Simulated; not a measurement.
Theory: DFT PBE, scalar-relativistic, plane waves, PAW. All cells share a 420 eV cutoff and Γ-centred k meshes spaced at most about 0.3 Å⁻¹ (about 0.25 or finer for metals, 2π included). No spin polarisation in the final relaxations.

All energies are static (0 K, no zero-point motion).

Two relaxed structures of BAs:

1.

```
CELL_PARAMETERS angstrom
3.38409 0.00000 0.00000
-1.69204 2.93071 0.00000
0.00000 0.00000 5.60038
ATOMIC_POSITIONS crystal
B 0.33333 0.66667 0.37466
B 0.66667 0.33333 0.87466
As 0.33333 0.66667 0.00034
As 0.66667 0.33333 0.50034
```

2.

```
CELL_PARAMETERS angstrom
3.14703 0.00000 0.00000
0.00000 3.14703 0.00000
0.00000 0.00000 2.62949
ATOMIC_POSITIONS crystal
B 0.50000 0.50000 0.50000
As 0.00000 0.00000 0.50000
```

Problem. Which form is favoured at zero pressure, and by what margin per atom?

Solution. Cell 1 is lower, by 1.05 eV/atom. Cell 1 has the wurtzite type, space group P6_3mc (No. 186), 13.9 Å³/atom and a gap of 1.15 eV on its mesh; cell 2 has space group P4/mmm (No. 123), 13.0 Å³/atom and no gap. Counting As atoms around B (those within 1.25 times the shortest such distance or 1.15 times the sum of covalent radii), cell 1 and cell 2 both have B 4. The lower one is the more open, so pressure narrows the difference. Origin: cell 1 is a Materials Project cell, relaxed; cell 2 was invented. A third cell relaxed alike, in F-43m (a cell as deposited in COD), lies 9 meV/atom below the lower of the two.

Kohn–Sham gaps at this level usually fall short of measured ones. Cells relaxed within their symmetry can be saddle points.

The favoured form of the two is the tetrahedral one, but the ground state among the three cells is the F-43m zinc blende form, as known for BAs. Boron has four arsenic neighbours in both listed cells, so the 1.05 eV/atom reflects the geometry of the bonds rather than their number. In wurtzite, sp³ hybrids point at the neighbours and the eight valence electrons per BAs pair fill the bonding states, leaving a gap. In the tetragonal cell the four neighbours lie in a flat square, where the p orbital normal to the plane cannot join in B–As σ bonding. It meets only like atoms along the short axis, and the resulting band overlap probably closes the gap.

Wurtzite and zinc blende share the same first shell and differ only in stacking, hence the mere 9 meV/atom; the small electronegativity difference in BAs favours the cubic stacking. The tetragonal cell's modest volume advantage suggests that only very high pressure could bring it level with wurtzite, and other dense structures might well intervene first.

Run times: 3 of the runs behind this (PBE cell relaxation; inputs of 2 to 4 atoms) needed 36 s to 3.8 min of wall time each, on one thread of Intel Xeon at 2.5 GHz (Skylake/Cascade Lake). Launch command: `dft run input.yaml --threads 1 --pin off --max-ram 2560MiB --backend cpu --events-out ev --progress --plain --runs-dir out`. The hosts were shared, so the times are rough. The program was a development build.
